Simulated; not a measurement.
Space group Pm-3m (No. 221). a = 3.893 Å, b = 3.893 Å, c = 3.893 Å, α = 90.00°, β = 90.00°, γ = 90.00°
```
atom site symmetry x y z
  Ti    1a m-3m  0.0000  0.0000  0.0000
  Pd    3c    4/mm.m  0.0000  0.5000  0.5000
```

Equation of state of this TiPd₃ structure (not necessarily the ground state), with shape and atoms relaxed at each volume where symmetry leaves them free. It has no gap at any of these volumes. These are results of DFT r2SCAN, scalar-relativistic, plane waves, PAW, not measurements.

Plane waves to 500 eV, a k mesh through Γ of 12×12×12 on the computed 4-atom cell and Gaussian smearing (0.10 eV); no spin polarisation.

| V (Å³/atom) | E − E(largest V) (meV/atom) | P (GPa) |
| --- | --- | --- |
| 13.864 | 7.84 | 14.32 |
| 14.306 | -20.56 | 6.51 |
| 14.749 | -29.25 | 0.00 |
| 15.191 | -21.48 | -5.43 |
| 15.634 | 0.00 | -9.95 |

Task: Fit a third-order Birch–Murnaghan equation to E(V).

Result: V0 = 14.75 Å³/atom, B0 = 198 GPa, B0' = 5.0.

Cost: 5 runs of about 2.9 core-minutes in all, on Intel Xeon Platinum 8259CL (Skylake/Cascade Lake) (shared hosts).